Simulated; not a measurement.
## Cs$_{2}$PdI$_{2}$Br$_{4}$: settings compared

The command:

```bash
dft run input.yaml --threads 1 --pin off --max-ram 2560MiB --backend cpu --events-out ev --progress --plain --runs-dir out
```

The input file (plane waves):

```yaml
crystal:
  lattice:
    - [-4.247338, 4.247338, 4.545366]
    - [4.247338, -4.247338, 4.545366]
    - [4.247338, 4.247338, -4.545366]
  atoms:
    - { symbol: Pd, position: [0.0, 0.0, 0.0] }
    - { symbol: I, position: [0.34815, 0.34815, 0.0] }
    - { symbol: I, position: [0.65185, 0.65185, 0.0] }
    - { symbol: Cs, position: [0.75, 0.25, 0.5] }
    - { symbol: Cs, position: [0.25, 0.75, 0.5] }
    - { symbol: Br, position: [0.20356, 0.20356, 0.40712] }
    - { symbol: Br, position: [0.20356, 0.79644, 0.0] }
    - { symbol: Br, position: [0.79644, 0.79644, 0.59288] }
    - { symbol: Br, position: [0.79644, 0.20356, 0.0] }
  symmetry: { tolerance: 0.0003 }
kpoints:
  mp_grid: { grid: [3, 3, 3], shift: [0, 0, 0] }
magnetization:
  spin_polarized: false
scf:
  occupations: { method: gaussian, width: 0.0185 }
hamiltonian:
  pseudopotentials: { kind: paw }
  xc: pbe
total_charge: 1
basis:
  ecutwfc: 420
output:
  forces: true
  stress: true
  eigenvalues: true
  write_density: true
  write_potential: true
  elf: true
  volumetric_format: npy
```

Origin of the cell: a database entry, scaled a little.

Output of this run (shortened):

```
Pseudopotentials: kind: paw
Pseudopotential: Pd, paw, valence charge 18, recommended cutoff 420 eV (normal), Pd.paw
Pseudopotential: I, paw, valence charge 17, recommended cutoff 420 eV (normal), I.paw
Pseudopotential: Cs, paw, valence charge 9, recommended cutoff 420 eV (normal), Cs.paw
Pseudopotential: Br, paw, valence charge 7, recommended cutoff 420 eV (normal), Br.paw
Functional definition: PBE
  exchange = pbe_x(kappa = kappa, mu = beta*pi^2/3)
  correlation = pbe_c(beta = beta)
Crystal: 9 atoms, lattice volume = 327.991 Å³
Basis set: ecut = 420 eV, 6427 PW (Γ), exchange–correlation on 108×108×108 points (8 copies of the dense FFT grid, shifted against one another)
Bands: 59, of which v1, the nominal top of the filled ones, is band 49 counted from 1 (48 counted from 0)
Symmetry: 16 space group operations
[… 10 lines left out …]
Initial density: superposition of atomic densities (neutral atoms scaled as one to the charged cell's electrons: chi_scale 0, normalization atom), corrected by the library's trained network
Functional: x = pbe(κ = 0.804, μ = 0.219515), c = pbe(β = 0.066725)
SCF iter   1: F=—  HF=-44486.589824 eV  Δρ=3.07e-2  dr2=5.09e0
SCF iter   2: F=—  HF=-44486.240767 eV  Δρ=3.88e-2  dr2=7.54e0  defer=29
SCF iter   3: F=—  HF=-44485.572585 eV  Δρ=4.55e-3  dr2=9.78e-2  defer=28
SCF iter   4: F=—  HF=-44485.568090 eV  Δρ=2.78e-3  dr2=5.29e-2  defer=28
SCF iter   5: F=—  HF=-44485.564101 eV  Δρ=1.96e-3  dr2=4.21e-2  defer=28
[… 3 lines left out …]
SCF iter   9: F=—  HF=-44485.558510 eV  Δρ=1.29e-4  dr2=4.20e-5  defer=28
SCF iter  10: F=—  HF=-44485.558413 eV  Δρ=5.89e-5  dr2=9.33e-6  defer=28
SCF iter  11: F=—  HF=-44485.558413 eV  Δρ=1.36e-5  dr2=1.39e-6  defer=28
SCF iter  12: F=—  HF=-44485.558413 eV  Δρ=6.90e-6  dr2=2.39e-7  defer=28
SCF iter  13: F=-44485.558413 eV  HF=-44485.558413 eV  Δρ=1.84e-6  dr2=1.97e-8
SCF 1 converged in 13 iterations: F = -44485.558413 eV  dr2 = 1.97e-8
SCF converged after 13 iterations
Free energy (F): -44485.558413 eV
Harris-Foulkes:  -44485.558413 eV  (|F-HF|=1.16e-8)
Internal energy: -44485.551335 eV  (E = F + TS)
E sigma→0 (E₀):  -44485.554874 eV
Entropy (-TS):   -0.007078 eV (-0.786 meV/atom)
Fermi energy:    3.807847 eV
--- Per-component energies (eV) ---
  E_band       = -1359.868847
  E_kinetic    = 1695.715181
  E_local      = -10237.622234  (includes V_loc(G=0)·N_el)
  E_nonlocal   = 372.236175
  E_hartree    = 4587.675630
  E_xc         = -1820.706296
  E_vxc        = -1122.073458  (∫ρ·V_xc dr)
  E_paw        = -32498.803355  (= ΣΔE_a)
  E_vpaw       = -1243.482975  (= ΣTr[D̂ρ^β])
  E_aug_tail   = 0.000243  (compensation charges beyond the density's cutoff)
  E_ewald      = -6584.046680
  E_smearing   = -0.007078  (= −TS)
  E_deformation_potential = 11.027733  (in the stress; not in F)
  Σ components = -44485.558413   (vs F -44485.558413, Δ=0.00e0)
--- Forces (eV/Å), atoms counted from 1 ---
  atom   1  Pd     0.000000     0.000000    -0.000000
  atom   2  I      0.000000     0.000000    -0.164473
[… 2 lines left out …]
  atom   5  Cs     0.000000    -0.000000     0.000000
  atom   6  Br     0.065183     0.065183     0.000000
  atom   7  Br    -0.065183     0.065183     0.000000
  atom   8  Br    -0.065183    -0.065183     0.000000
  atom   9  Br     0.065183    -0.065183     0.000000
  max |Σ_I F_I| component: 2.78e-17 eV/Å
--- Stress (GPa, compression-positive) ---
        1.372294       0.000000       0.000000
        0.000000       1.372294      -0.000000
        0.000000       0.000000       1.325813
  P = ⅓ Tr σ = 1.3568 GPa (13.568 kbar)
```

The same input was run again with these changes:

1. `accuracy` default → low
2. `hamiltonian.hubbard` default → { sites: [{ species: Pd, l: d, u_eff: 3.0 }], double_counting: fll }
3. `basis.ecutwfc` 420 → "700 eV"; `scf.eigensolver.kind` default → davidson
4. `kpoints.mp_grid.grid` [3, 3, 3] → [1, 1, 1]; `scf.eigensolver.kind` default → davidson

```
 run        end  SCF iterations  P (GPa)  max force component (eV/Å)  moment (μB)  ΔE(σ→0) (meV/atom)
base  converged              13        –                       0.164            –                   0
   1  converged              13        –                       0.164            –                0.00
   2  converged              11        –                       0.091            –                   –
   3  converged              13        –                       0.164            –               -1.03
   4  converged              16        –                       1.637            –              336.86
```

Energies are compared only where functional, datasets, charge and starting cell are the same.

Not properties of the system: run 4 (too coarse or loose: `kpoints.mp_grid.grid` = [1, 1, 1]).

Caveats of the base run: charged cell with a uniform background, whose pressure depends on convention; no moments, though an odd count or open d shells may carry them; no spin-orbit coupling, though heavy elements are present; the k mesh is coarse if the cell is a metal.

The base run ran for 16 s on 1 thread of Arm Neoverse V1 (shared host), peak memory 0.59 GiB, from the program's own first density.
